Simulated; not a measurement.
CrB4:

```xyz
5
Lattice="-1.4359 2.3741 2.6331 1.4359 -2.3741 2.6331 1.4359 2.3741 -2.6331" Properties=species:S:1:pos:R:3 pbc="T T T"
Cr    0.0000    0.0000    0.0000
B     0.0000    0.9178    1.8121
B     1.4359    1.4563    0.8210
B     0.0000    0.9178    3.4541
B     1.4359    1.4563   -0.8210
```

The cell isn't the ideal one: strained by -4 %.

A run of the program on this cell left the log below. Logs are shortened: lines on timing, memory, paths and dates and some standing lists are left out, and cuts for length are marked.

```text
Warning: RAYON_NUM_THREADS=2 ignored (pool sized by the plan → 2); use --threads N
Engine: dft, aarch64-unknown-linux-gnu
Pseudopotentials: kind: paw
Pseudopotential: Cr, paw, valence charge 14, recommended cutoff 420 eV (normal), Cr.paw
Pseudopotential: B, paw, valence charge 3, recommended cutoff 420 eV (normal), B.paw
Functional definition: PBE
  parameter kappa = 0.804
  parameter beta = 0.06672455060314922
  exchange = pbe_x(kappa = kappa, mu = beta*pi^2/3)
  correlation = pbe_c(beta = beta)
Crystal: 5 atoms, lattice volume = 35.903 Å³
Basis set: ecut = 420 eV, 707 PW (Γ), exchange–correlation on 54×54×54 points (8 copies of the dense FFT grid, shifted against one another)
Bands: 20, of which v1, the nominal top of the filled ones, is band 13 counted from 1 (12 counted from 0)
Symmetry: 8 space group operations
Space group: Immm (ITA 71), of the structure as read, at distance tolerance 3.3e-5 Å
Magnetic group: BNS 71.533 (UNI 631), of the structure as read, at distance tolerance 3.3e-5 Å
k-points: 95 of 512
Non-local potential: Cr, projectors of the file, l = 0: 3, l = 1: 2, l = 2: 3, l = 3: 1
Non-local potential: B, projectors of the file, l = 0: 2, l = 1: 2, l = 2: 1
PAW form: soft (Blöchl's): semilocal exchange-correlation on the pseudo side does not see the compensation charge
PAW one-centre angular grid: Cr, 590 points (default); XC on 64 Gauss nodes
PAW one-centre angular grid: B, 110 points (default); XC on 64 Gauss nodes
Initial density: superposition of atomic densities (chi_scale 0.1, normalization cell)
Starting moments: Σ|m| = 3 μB on 1 of 5 sites
Initial wavefunctions: pseudopotential atomic-orbital guess
Functional: x = pbe(κ = 0.804, μ = 0.2195149727645171), c = pbe(β = 0.06672455060314922)
SCF iter   1: F=—  HF=-4010.614050 eV  |F-HF|=—  |Δ(HF+E_count)|=         —  Δρ=2.43e-1 (↑2.43e-1 ↓6.36e-2)  dr2=2.65e1  dr2_m=5.23e0  M=0.077 μB ∫|m|=0.339 μB  β_m=0.30  ethr=3.10e-3  ⟨swp⟩=6.0  Hψ=17219  notcnv=0
Mixer restart at iter 1: flushing history
preconditioner: auto → Kerker (q_TF=auto, 2.585 Å⁻¹)  [metal: Δε(μ)=0.009 eV  Ē_g=11.364 eV  σ=0.050 eV  W_gap=0.05  n_scr=14 (ndim 8)  ℏωp=26.3 eV  f_vac=0.000  D(μ)=0.51/eV (n_scr^D=0)]
spin=Collinear: Kerker preconditioning applied to the charge; magnetization (m = ρ↑ − ρ↓) channel mixes plain (no charge-response kernel on spin).
SCF iter   2: F=—  HF=-4004.682892 eV  |F-HF|=—  |Δ(HF+E_count)|=    5.93e0  Δρ=1.38e-1 (↑1.38e-1 ↓6.17e-2)  dr2=6.16e0  dr2_m=2.69e0  M=0.070 μB ∫|m|=0.255 μB  β_m=0.47  ethr=3.10e-3  ⟨swp⟩=3.0  Hψ=9718  notcnv=0  defer=343
[... 16 lines left out ...]
Spin contamination: 0.0000 ħ² per cell (⟨S²⟩ above its minimum at these occupations)
Per-site moments (μB) at R_I (Å): [(-1.4003332175044903e-7, 0.8379012181886174), (1.672377745326206e-8, 0.6773223916800001), (1.672377741829858e-8, 0.67732239168), (1.672377747823219e-8, 0.6773223916800001), (1.672377745260354e-8, 0.67732239168)]
Free energy (F): -4002.725135 eV
Harris-Foulkes:  -4002.725135 eV  (|F-HF|=2.21e-9)
Internal energy: -4002.718957 eV  (E = F + TS)
E sigma→0 (E₀):  -4002.722046 eV
Entropy (-TS):   -0.006179 eV (-1.236 meV/atom)
Fermi energy:    14.151433 eV
--- Per-component energies (eV) ---
  E_band       = -132.788696
  E_kinetic    = 548.712182
  E_local      = -1768.481096  (includes V_loc(G=0)·N_el)
  E_nonlocal   = 124.915123
  E_hartree    = 775.107905
  E_xc         = -272.841195
  E_vxc        = -337.012821  (∫ρ·V_xc dr)
  E_paw        = -1510.110113  (= ΣΔE_a)
  E_vpaw       = -251.140855  (= ΣTr[D̂ρ^β])
  E_aug_tail   = 0.000363  (compensation charges beyond the density's cutoff)
  E_ewald      = -1900.022126
  E_smearing   = -0.006179  (= −TS)
  E_closure    = 0.000000  (closes the sum)
  Σ components = -4002.725135   (vs F -4002.725135, Δ=0.00e0)
--- Forces (eV/Å), atoms counted from 1 ---
  atom   1  Cr     0.00000000     0.00000000     0.00000000
  atom   2  B      0.00000000     0.29404597    -0.75484646
  atom   3  B      0.00000000    -0.29404597     0.75484646
  atom   4  B      0.00000000     0.29404597     0.75484646
  atom   5  B      0.00000000    -0.29404597    -0.75484646
  max |Σ_I F_I| component: 1.11e-16 eV/Å
--- Stress (GPa, compression-positive) ---
       -2.354587       0.000000       0.000000
        0.000000       1.685284       0.000000
        0.000000       0.000000      44.563278
  P = ⅓ Tr σ = 14.6313 GPa (146.313 kbar)
--- Band table (eV; the first three rows and the last of 190) ---
  k-point 0 ↑: bands = ["-57.3665", "-28.7841", "-28.7735", "-28.7519", "-0.5718", "6.0961", "8.0572", "9.2549", "9.3547", "9.6632", "11.2481", "11.7032", "13.2875", "17.7711", "18.2094", "18.4931", "18.6532", "19.5766", "20.0250", "20.5112"]
  k-point 1 ↑: bands = ["-57.3641", "-28.7995", "-28.7816", "-28.7503", "-0.2510", "6.0791", "7.4722", "9.4250", "9.7471", "10.1039", "10.9866", "11.1711", "12.9891", "17.2606", "17.5350", "17.9178", "17.9302", "19.6384", "20.7280", "21.1982"]
  k-point 2 ↑: bands = ["-57.3582", "-28.8618", "-28.7756", "-28.7464", "0.6718", "6.1456", "6.6656", "9.6107", "9.8948", "9.9483", "10.3485", "10.7481", "12.9276", "16.1602", "16.1868", "17.7196", "17.9585", "19.8365", "20.6647", "22.5157"]
  k-point 94 ↓: bands = ["-57.3656", "-28.7953", "-28.7781", "-28.7684", "2.9236", "3.7543", "4.5357", "5.9570", "11.5493", "11.8314", "12.4613", "13.4537", "14.2385", "14.3011", "14.9230", "17.1062", "17.5930", "22.4454", "23.8344", "24.0228"]
```

Q: Write the input and the command behind it.

A: Single point with PBE, collinear spin, ferromagnetic start. The files as run (others can give the same):

input.yaml
```yaml
crystal:
  lattice:
    - [-1.43585, 2.3741, 2.633088]
    - [1.43585, -2.3741, 2.633088]
    - [1.43585, 2.3741, -2.633088]
  atoms:
    - { symbol: Cr, position: [0.0, 0.0, 0.0], spin: 3.0 }
    - { symbol: B, position: [0.5374, 0.3441, 0.1933] }
    - { symbol: B, position: [0.4626, 0.6559, 0.8067] }
    - { symbol: B, position: [0.8492, 0.6559, 0.1933] }
    - { symbol: B, position: [0.1508, 0.3441, 0.8067] }
hamiltonian:
  xc: pbe
  pseudopotentials: { kind: paw }
magnetization:
  spin_polarized: true
kpoints:
  mp_grid: { grid: [8, 8, 8] }
scf:
  occupations: { method: fermi_dirac, width: 0.05 }
output:
  forces: true
  stress: true
  eigenvalues: true
```

Potentials or basis: built-in PAW.
Run with:
```bash
$ dft run input.yaml --threads 2 --pin off --max-ram 5632MiB --backend cpu --events-out ev --progress --plain --runs-dir out
```

Caveat: the starting moments collapsed, and a magnetic state may lie lower; the pressure holds a Pulay correction of +0.3 GPa for the finite cutoff; the starting moments weren't kept.

Timing: the PBE single point behind this (5 atoms in its input) needed 5.2 s on 2 threads of Arm Neoverse V2, with a peak memory of 0.39 GiB. The host was shared, so the time is rough. The program was a development build.
